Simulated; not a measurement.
**PdPt: relaxation of cell and atoms with PBE**

The system is PdPt.

```
CELL_PARAMETERS angstrom
1.38340 0.79871 4.56037
-1.38340 0.79871 4.56037
0.00000 -1.59741 4.56037
ATOMIC_POSITIONS crystal
Pt 0.50000 0.50000 0.50000
Pd 0.00000 0.00000 0.00000
```

The cell comes from a database or a generator and needn't be the stable form of this composition.

- Program: an electronic-structure code
- Task: relaxation of cell and atoms
- Functional: PBE
- Potentials or basis: built-in PAW
- Cutoff: 420 eV (not typed: the program's choice for these potentials)
- k mesh: 11 × 11 × 11
- Occupations: fermi-dirac, width 0.05 eV
- Spin: no spin polarisation

- Relaxed volume: 15.42 Å³/atom
- Relaxed cell: a = 4.842 Å, b = 4.842 Å, c = 4.842 Å, α = 33.52°, β = 33.52°, γ = 33.52°
- Space group after relaxing (to 0.05 Å): R-3m (No. 166)
- Energy gained by relaxing: 4.4 meV/atom
- Ionic steps: 5
- Pressure after relaxing: 0.0 GPa
- Band gap on the k mesh: none (metal or under the smearing width)

Step by step:
| step | energy change (eV) | largest force (eV/Å) | volume (Å³) |
| --- | --- | --- | --- |
| 1 | 0.0000 | 0.0000 | 30.23 |
| 2 | -0.0084 | 0.0000 | 30.85 |
| 3 | -0.0084 | 0.0000 | 30.84 |
| 4 | -0.0085 | 0.0000 | 30.83 |
| 5 | -0.0087 | 0.0000 | 30.83 |

Final structure:
```yaml
crystal:
  lattice:
    - [1.39625, 0.80613, 4.56540]
    - [-1.39625, 0.80613, 4.56540]
    - [0.00000, -1.61225, 4.56540]
  atoms:
    - { symbol: Pt, position: [0.50000, 0.50000, 0.50000] }
    - { symbol: Pd, position: [0.00000, 0.00000, 0.00000] }
```

Levels at points of the mesh, in eV from the Fermi level:
```tsv
k point	band 16	band 17	band 18	band 19	band 20	band 21
(0.00, 0.00, 0.00)	-1.32	-1.32	0.03	0.03	0.39	6.44
```

Run time: 20 s on 2 threads of Arm Neoverse V1, on a shared host, peak memory 0.38 GiB.

Caveat: the plane-wave basis is chosen anew once the cell has moved, so the energies of steps on either side of that aren't comparable. The run has no spin-orbit coupling, so splittings on Pt are missing.
